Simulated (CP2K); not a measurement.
Runs of CP2K 2026.2 on TePtSe. It takes space group P3m1 (No. 156, trigonal). Conventional cell: a = 3.908 Å, b = 3.908 Å, c = 5.342 Å, α = 90.00°, β = 90.00°, γ = 120.00°. Pt (site symmetry 3m) is surrounded by 3 Se at 2.59 Å and 3 Te at 2.65 Å. Around Te (site symmetry 3m) lie 3 Pt at 2.65 Å. Se (site symmetry 3m) has 3 Pt at 2.59 Å as nearest neighbours. The cell comes from a database or a generator and needn't be the stable form of this composition.

```csv
task,level,potentials or basis,cell,k mesh,smearing,EPS_DEFAULT,k points reduced by the point group,NGRIDS,points a segment of the path (NPOINTS),bands added on the path,gap on the mesh (eV),pressure (GPa),largest force (eV/Å)
band structure,r2SCAN,"POTENTIAL_UZH Pt GTH-SCAN-q18, Te GTH-SCAN-q6, Se GTH-SCAN-q6; TZVP-MOLOPT-SCAN-GTH basis",as given,8 × 8 × 5,fermi-dirac 0.05 eV,1.0E-9,yes,4,10,2,none,1.5,(a)
relaxation of cell and atoms,LDA,"GTH_POTENTIALS Pt GTH-PADE-q18, Te GTH-PADE-q6, Se GTH-PADE-q6; TZVP-MOLOPT-PBE-GTH basis",relaxed,6 × 6 × 4,fermi-dirac 0.1 eV,1.0E-9,-,5,-,-,none,0.0,0.06
band structure,LDA,"GTH_POTENTIALS Pt GTH-PADE-q18, Te GTH-PADE-q6, Se GTH-PADE-q6; TZVP-MOLOPT-PBE-GTH basis",as given,8 × 8 × 5,fermi-dirac 0.05 eV,1.0E-10,yes,4,8,2,none,-7.3,0.29
band structure,TASK,"POTENTIAL_UZH Pt GTH-SCAN-q18, Te GTH-SCAN-q6, Se GTH-SCAN-q6; TZVP-MOLOPT-SCAN-GTH basis",as given,8 × 8 × 5,fermi-dirac 0.1 eV,1.0E-10,yes,5,6,6,none,(b),0.04
```

Alike in all rows: no spin polarisation.

Task: Estimate the missing entries.

Result: (a) 0.32; (b) 4.8.

Caveats: the basis of atomic orbitals isn't converged, which shifts pressures, moduli and gaps; more than 0.5 GPa of stress was left at the end, so the final cell isn't listed (some runs); the potentials were made for another functional, which shifts forces and pressure (some runs).

A k mesh can miss the band edges, and the runs leave out spin-orbit coupling on Pt, Se, Te.

A gap of «none» marks a metal or a gap under the smearing width.

Not every run made on this cell is shown here.

Wall time of the runs with 3 atoms in the input: LDA band structure, 30 s; r2SCAN band structure, 64 s; TASK band structure, 74 s; LDA cell relaxation, 5.4 min. They ran on one thread of various AMD EPYC and Arm Neoverse processors. Launch command of the longest: `OMP_NUM_THREADS=1 cp2k.psmp -i teptse_vcrelax.inp -o teptse_vcrelax.out`. The times give a sense of scale, and aren't a controlled comparison. The hosts were shared with other jobs, which can slow a run.
